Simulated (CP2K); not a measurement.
SnSb:

```
Sb Sn
1.0
     4.89208    0.00000    0.00000
     2.44604    4.23667    0.00000
     2.44604    1.41222    3.99437
Sb Sn
1 1
Direct
  0.25000 0.25000 0.25000
  0.00000 0.00000 0.00000
```

Measurements of this composition are mostly on another form, of space group No. 166.

Base run:

| Property | Result |
| --- | --- |
| Program | CP2K 2026.2 |
| Functional | RPBE |
| Potentials or basis | POTENTIAL_UZH Sb GTH-PBE-q5, Sn GTH-PBE-q4; TZVP-MOLOPT-PBE-GTH basis |
| Density cutoff | 6123 eV |
| k mesh | 7 × 7 × 7 |
| Occupations | gaussian, width 0.1 eV |
| Spin | no spin polarisation |

Its results: band gap on the k mesh none (metal or under the smearing width); pressure 0.5 GPa.

Question: The run is repeated on the same cell with these changes: functional from RPBE to PBEsol; occupations from gaussian, width 0.1 eV to gaussian, width 0.02 eV. What comes out?

Answer: Band gap on the k mesh none (metal or under the smearing width); pressure -0.6 GPa.

Caveats: the potentials were made for another functional, which shifts forces and pressure; the basis of atomic orbitals isn't converged, which shifts pressures, moduli and gaps.

Wall times with 2 atoms in the input: PBEsol single point, 18 s; RPBE single point, 20 s. They ran on one thread of Intel Xeon Platinum 8488C (Sapphire Rapids). Launch command: `OMP_NUM_THREADS=1 cp2k.psmp -i snsb_scf.inp -o snsb_scf.out`. This isn't a like-for-like benchmark. The hosts were shared with other jobs.
